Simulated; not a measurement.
## Point defect: Fe on a W site in Te$_{2}$W

Level of theory: DFT PBE+D3(BJ), scalar-relativistic, plane waves, PAW. Settings: 420 eV cutoff, 2×2×2 k-mesh, Gaussian smearing of 0.01 eV, collinear spin.

Host crystal, relaxed:

```xyz
6
Lattice="3.4999 0.0000 0.0000 -1.7499 3.0310 0.0000 0.0000 0.0000 13.7428" Properties=species:S:1:pos:R:3 pbc="T T T"
Te    0.0000    2.0207   12.1327
Te    1.7499    1.0103    1.6101
Te    1.7499    1.0103    5.2613
Te    0.0000    2.0207    8.4816
W     0.0000    2.0207    3.4357
W     1.7499    1.0103   10.3071
```

Supercell of 42 atoms, rows in host cell vectors: -1 -3 0; 3 2 0; 0 0 1. Atoms relax at the host's cell, keeping the symmetry that the supercell leaves at the site. The cell is small, so energies carry finite-size errors of tenths of an eV. The host's Kohn–Sham gap is 0.69 eV. Atoms are taken from and returned to the elements' standard states. Charged cells are corrected for image charges with the computed static dielectric tensor (mean 17.6) and aligned with the host's potential at far atoms (alignment terms reach 0.28 eV; the program doubts the alignment in some charges, where it is up to 0.28 eV). No band-filling term is added, and the Fermi level counts from the host's valence band top.

Spin-orbit coupling is left out, which matters for the bands and energies of heavy elements.

Defect: Fe on a W site set at (0.333, 0.667, 0.250) of the host cell. Before relaxation its nearest neighbours are 6 Te at 2.72 Å.

```tsv
charge	E_f at the valence band top (eV)	over the neutral state (eV)	moment (μB)	largest move (Å)	atoms near the site
+1	0.57	-0.21	1.00	0.16	6 Te at 2.59 Å
0	0.78	0.00	2.00	0.19	6 Te at 2.59 Å
-1	1.43	0.64	1.50	0.23	6 Te at 2.58 Å
```

Among the charges computed the stable one is +1 at the valence band top, changing to 0 at 0.21 eV, changing to -1 at 0.64 eV. In charge +1, -1 the cell has partly filled bands: a level of the defect may be part filled, the carrier may sit in the host's bands, or levels may cross between the k points, so transitions that involve it are doubtful. Without the alignment that the program doubts, the level (+1/0) would lie at -0.07 eV, outside the gap, so these runs don't decide whether the defect changes charge there. Fractional moments come from partly filled bands of the small cell.

Wall times with 42 atoms in the input, where recorded: PBE+D3(BJ) single point, 31 s on 4 threads of Arm Neoverse V2; PBE+D3(BJ) relaxation (3 runs), 6.4 to 10 min each on 4 threads of virtual AMD Turin (Zen 5). Launch command: `dft run input.yaml --threads 4 --pin off --max-ram 10240MiB --backend cpu --events-out ev --progress --plain --runs-dir out`. This isn't a like-for-like benchmark. The machines were shared, so the times are rough. The program was a development build.
